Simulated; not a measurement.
Computed with an electronic-structure code, DFT PBE, scalar-relativistic, plane waves, PAW. Settings: cutoff 420 eV, Γ-centred meshes spaced at most about 0.3 Å⁻¹, and about 0.25 Å⁻¹ or finer for metals (2π included), Gaussian smearing. Spin is collinear in cells that carry moments; the others ran without spin or lost their moments.

Energies over the elements count from the elements' standard structures at the same level (O₂ as a molecule), with no fitted energy shifts.

These are static total energies at zero pressure. Weakly bound directions are ill-defined at this level, which has no dispersion term (Ga2O P-3m1, Ga3O2 P-3m1, GaO P6_3/mmc, Ga3O4 R-3m, GaO3 P2_1/m and others). In Ga3O2 P-3m1, Ga3O4 R-3m an odd number of electrons in the primitive cell allows no gap without spin; a larger cell or a magnetic state could open one. A magnetic state wasn't ruled out in cells without spin, among them Ga3O4 R-3m. Another magnetic order may lie lower.

Other known phases may be missing, and cells that fell apart into unbonded atoms are left out.

Formation energies in the Ga–O system:

```
 phase              lowest cell reached from  ΔE_f (eV/atom)
    Ga                           the element          -0.001
O₂ gas                           the element           0.000
  Ga4O                           random cell          -0.223
  Ga3O                 anti-AlF3 type (R-3c)          -0.358
  Ga2O                a known structure type          -0.864
 Ga3O2  anti-A-type sesquioxide type (P-3m1)          -1.006
 Ga4O3                           random cell          -0.094
   GaO                a known structure type          -1.433
 Ga3O4   a cell proposed by chemical analogy          -1.584
 Ga2O3              a Materials Project cell          -1.823
  GaO2                  quartz type (P3_121)          -1.046
  GaO3                    TiS3 type (P2_1/m)          -0.784
  GaO5                      BiF5 type (I4/m)           0.743
```

The lowest database cell of Ga (-0.001) lies slightly below the reference, hence the non-zero entry.

Question: Which phases lie on the convex hull?

Answer: Ga2O3 and the elements.

Question: Into what does Ga4O3 decompose, and with what gain?

Answer: Into 28.6 % Ga + 71.4 % Ga2O3 by atoms, gaining 1.21 eV/atom.

Question: Into what does GaO2 decompose, and with what gain?

Answer: Into 16.7 % O₂ gas + 83.3 % Ga2O3 by atoms, gaining 0.47 eV/atom.

Some types were kept out of the candidates beforehand, so the set may lack a known form.
